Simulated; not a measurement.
Runs of the program on Tl. It takes space group Im-3m (No. 229, cubic). The conventional cell has a = 3.912 Å, b = 3.912 Å, c = 3.912 Å, α = 90.00°, β = 90.00°, γ = 90.00°. Tl (site symmetry m-3m) has 8 Tl at 3.39 Å as nearest neighbours. This isn't the form of Tl at room conditions, which is hcp.

```csv
task,level,potentials or basis,spin,cell,cutoff (eV),smearing,basis error allowed,gap on the mesh (eV),pressure (GPa)
atomic charges,PBE+D3(BJ),"all-electron LAPW, scalar-relativistic","collinear, random start",volume scaled by 0.96,175,gaussian 0.1 eV,0.001 eV/atom,none,(a)
single point,r2SCAN-PBE,"all-electron LAPW, non-relativistic",off,as given,169,gaussian 0.01 eV,0.001 eV/atom,none,0.8
single point,PBE,"all-electron LAPW, scalar-relativistic",off,cell strained at random at fixed volume,175,fermi-dirac 0.05 eV,0.001 eV/atom,none,1.4
single point,PBE,"all-electron LAPW, scalar-relativistic",off,as given,170,fermi-dirac 0.05 eV,0.001 eV/atom,none,1.4
```

Alike in all rows: k mesh 10 × 10 × 10.

Estimate the missing entries.

(a) 1.0.

Caveats: pairwise dispersion overbinds metals, which lowers pressure and volume (some runs); the starting moments weren't kept (some runs); relativity is left out, which matters for the heavier elements (some runs).

A k mesh can miss the band edges, and the runs leave out spin-orbit coupling on Tl.

A gap of «none» marks a metal or a gap under the smearing width.

Timing: 4 timed runs behind this took 4.3 to 49 s of wall time each, on one thread of Arm Neoverse V1 or Arm Neoverse V2. Among them: r2SCAN-PBE single point, 4.3 s; PBE single point (2 runs), 5.7 to 49 s each. The times give a sense of scale, and aren't a controlled comparison. The hosts were shared, and the program was a development build.
